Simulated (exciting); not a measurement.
# Equation of state of RhAl under PBEsol

```
Rh Al
1.0
     2.97732    0.00000    0.00000
     0.00000    2.97732    0.00000
     0.00000    0.00000    2.97732
Rh Al
1 1
Direct
  0.50000 0.50000 0.50000
  0.00000 0.00000 0.00000
```

The cell comes from a database or a generator and needn't be the stable form of this composition.

The cell was scaled at fixed shape and fractions and run with exciting, all-electron LAPW+lo, shipped species files, valence relativity iora*; PBEsol, k mesh 9 × 9 × 9 on the cell of 2 atoms, fermi-dirac occupations of 0.05 eV, no spin polarisation, no spin-orbit coupling. Energies are those that the program minimises, any entropy of the smearing included. For a metal such a mesh isn't converged to the digits shown.

```csv
V (Å³/atom),energy over the lowest row (meV/atom)
12.4044,29.56
12.6683,11.60
12.9322,1.91
13.1962,0.00
13.4601,5.09
13.7240,?
13.9879,32.95
```

Task: Fit the third-order Birch-Murnaghan form, give V0, B0 and B′, and predict the energy left open.

Result: With y = (V0/V)^(2/3), E = E0 + (9 V0 B0/16) [(y - 1)³ B′ + (y - 1)² (6 - 4y)]. Least squares through the rows shown give V0 = 13.1334 Å³/atom, E0 = -0.15 meV, B0 = 213.1 GPa (1 eV/Å³ = 160.218 GPa) and B′ = 4.24, with a largest miss of 0.08 meV, so B0 and B′ are loose. At V = 13.7240 the form with these constants gives 16.21 meV; the run gave 16.38 meV an atom.

The fitted minimum lies slightly below the volume of the supplied cell, and the curve is steeper under compression than under expansion, as the positive B′ requires. A bulk modulus near 213.1 GPa marks a stiff intermetallic, much harder to compress than elemental aluminium. The probable reason is hybridisation of Rh 4d with Al 3s and 3p states, which adds directional bonding to the metallic cohesion. On compression, the rising kinetic energy of the electrons and the overlap of the ion cores outweigh the gain in bonding, whereas on expansion the restoring force still grows over the computed range, but less steeply, as overlap is lost.

The omitted point lies inside the fitted range, so its close prediction supports a smooth interpolation but doesn't test extrapolation. Its error, 16.21 against 16.38 meV, is nonetheless larger than the largest residual of the fit, which suggests that with four parameters and six points the residuals understate the real uncertainty. Because only the volume was varied, the bulk modulus says nothing about resistance to shear.
